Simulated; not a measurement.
A first try at a projected density of states of CuI, space group F-43m, using the DFT code, driven from Python.

The script, `cui_pdos.py`:
```python
# -*- coding: utf-8 -*-
import dft as az
import matplotlib.pyplot as plt
import numpy as np


def main():
    vectors = np.array([
        [0.0, 3.0315, 3.0315],
        [3.0315, 0.0, 3.0315],
        [3.0315, 3.0315, 0.0],
    ])
    system = (
        az.Lattice.of(vectors)
        .atom("Cu", (0.25, 0.25, 0.25))
        .atom("D", (0.0, 0.0, 0.0))
    )

    calculation = (
        system.calculation()
        .functional(az.Functional.PBESOL)
        .basis(550)
        .kpoints(6)
        .occupations("fixed")
        .scf(extra_bands=10)
        .density_of_states(projected=True, energy_step=0.1)
    )
    planned = calculation.session().plan(threads=1)
    facts = planned.describe()
    print("plan:", facts["n_bands"], "bands,", len(facts["kpoints_frac"]), "k-points, plane waves", facts["n_pw_range"], "grid", facts["fft_dense"])
    result = planned.execute()
    rep = result.report

    dos = result.density_of_states()
    energy = np.asarray(dos.energies_ev) - dos.fermi_ev
    curves = {}
    for site in result.projected_density_of_states().sites:
        for shell in site.shells:
            weight = sum(np.sum(curve.g_bin_mean_per_ev, axis=0) for curve in shell.curves)
            name = f"{site.species} {shell.label}"
            curves[name] = curves.get(name, 0) + weight

    window = (energy > -10) & (energy < 4)
    fig, ax = plt.subplots(figsize=(5.5, 3.5))
    for name, g in curves.items():
        if g[window].max() > 0.05:
            ax.plot(energy[window], g[window], label=name, lw=1)
            print(f"{name:8s} peak {g[window].max():7.3f} states/eV at {energy[window][g[window].argmax()]:6.2f} eV")
    ax.set(xlabel="E - E_F (eV)", ylabel="states/eV")
    ax.legend(fontsize=7)
    fig.tight_layout()
    fig.savefig("pdos.png", dpi=100)


if __name__ == "__main__":
    main()
```

```console
$ python cui_pdos.py
Traceback (most recent call last):
  File "cui_pdos.py", line 56, in <module>
    main()
    ~~~~^^
  File "cui_pdos.py", line 16, in main
    .atom("D", (0.0, 0.0, 0.0))
     ~~~~^^^^^^^^^^^^^^^^^^^^^^
  ...
dft.errors.InputError: .atom('D'): `D` is not an element symbol (H … Og, case-exact)
```
(Library frames cut from the traceback.)

What is wrong, and how is it mended?

The fault: the element symbol isn't valid. The correction:

```diff
--- before
+++ after
@@ -15,3 +15,3 @@
         .atom("Cu", (0.25, 0.25, 0.25))
-        .atom("D", (0.0, 0.0, 0.0))
+        .atom("I", (0.0, 0.0, 0.0))
     )
```

The mended script runs so:

```console
$ python cui_pdos.py
plan: 28 bands, 16 k-points, plane waves [1622, 1660] grid [36, 36, 36]
Cu 4S    peak   1.389 states/eV at  -5.29 eV
Cu 3D    peak  27.360 states/eV at  -1.89 eV
I 5S     peak   0.073 states/eV at  -1.49 eV
I 5P     peak  11.190 states/eV at  -3.69 eV
```

Notes:
- Semilocal gaps usually lie well under measured ones.
- Of the deposited cell: the entry's cell lengths or inner coordinates differ somewhat from later room-temperature determinations.
- Peaks are the largest values inside the energy window taken; deeper bands lie outside it.
- The crystal has a gap of about 1.01 eV on the mesh; bins of finite width blur the band edges.
- Without a Hubbard U or exact exchange, semilocal functionals often make such 3d compounds metallic or too weakly gapped.
- The starting cell is as deposited in a crystallographic database; the results hold for this polymorph, which needn't be the stable one.
- Curves are summed over the cell's atoms. Only shells that the potentials hold have channels, so projections don't add up to the total, least of all where a shell is missing (p of most metals); heights and places of peaks move with the mesh.
- The density of states is complete only as far up as bands were computed.
- Finished in 3.5 s on 1 thread of Intel(R) Xeon(R) Processor @ 2.30GHz, with other jobs on the host, peak memory 0.58 GiB.
